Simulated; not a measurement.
Superlattices of relaxed bulk AlAs (F-43m, 22.88 Å³/atom, gap on the mesh 1.81 eV) and GaAs in the same structure; m/n counts planes of the exchanged element, first for AlAs. Cell and atoms are relaxed, and the formation energy counts from both relaxed end members.

Computed with an electronic-structure code, DFT r2SCAN, scalar-relativistic, plane waves, PAW.

Plane waves to 500 eV, a k mesh through Γ of 12×12×2 on the computed 12-atom cell and Gaussian smearing (0.02 eV); no spin polarisation.

Start (1/5 along [111]):

```yaml
crystal:
  lattice:
    - [4.00847, 0.00000, 0.00000]
    - [-2.00423, 3.47144, 0.00000]
    - [0.00000, 0.00000, 19.63741]
  atoms:
    - { symbol: Al, position: [0.00000, 0.00000, 0.00000] }
    - { symbol: As, position: [0.66667, 0.33333, 0.20833] }
    - { symbol: As, position: [0.33333, 0.66667, 0.04167] }
    - { symbol: Ga, position: [0.33333, 0.66667, 0.16667] }
    - { symbol: Ga, position: [0.66667, 0.33333, 0.33333] }
    - { symbol: As, position: [0.00000, 0.00000, 0.37500] }
    - { symbol: Ga, position: [0.00000, 0.00000, 0.50000] }
    - { symbol: As, position: [0.66667, 0.33333, 0.70833] }
    - { symbol: As, position: [0.33333, 0.66667, 0.54167] }
    - { symbol: Ga, position: [0.33333, 0.66667, 0.66667] }
    - { symbol: Ga, position: [0.66667, 0.33333, 0.83333] }
    - { symbol: As, position: [0.00000, 0.00000, 0.87500] }
```

Problem. Relax it.

Solution. The free energy falls by 0 meV/atom.

| Property | Result |
| --- | --- |
| formation energy (meV/atom) | -0.4 |
| volume (Å³/atom) | 22.77 |
| gap on the mesh (eV) | 1.10 |

Relaxed structure:
```yaml
crystal:
  lattice:
    - [4.00876, 0.00000, 0.00000]
    - [-2.00438, 3.47169, 0.00000]
    - [0.00000, 0.00000, 19.63685]
  atoms:
    - { symbol: Al, position: [0.00000, 0.00000, 0.00027] }
    - { symbol: As, position: [0.66667, 0.33333, 0.20849] }
    - { symbol: As, position: [0.33333, 0.66667, 0.04157] }
    - { symbol: Ga, position: [0.33333, 0.66667, 0.16678] }
    - { symbol: Ga, position: [0.66667, 0.33333, 0.33343] }
    - { symbol: As, position: [0.00000, 0.00000, 0.37504] }
    - { symbol: Ga, position: [0.00000, 0.00000, 0.50001] }
    - { symbol: As, position: [0.66667, 0.33333, 0.70815] }
    - { symbol: As, position: [0.33333, 0.66667, 0.54163] }
    - { symbol: Ga, position: [0.33333, 0.66667, 0.66660] }
    - { symbol: Ga, position: [0.66667, 0.33333, 0.83300] }
    - { symbol: As, position: [0.00000, 0.00000, 0.87502] }
```

It took 6 min on 2 threads of Arm Neoverse V2, with other jobs on the host, peak memory 1.6 GiB.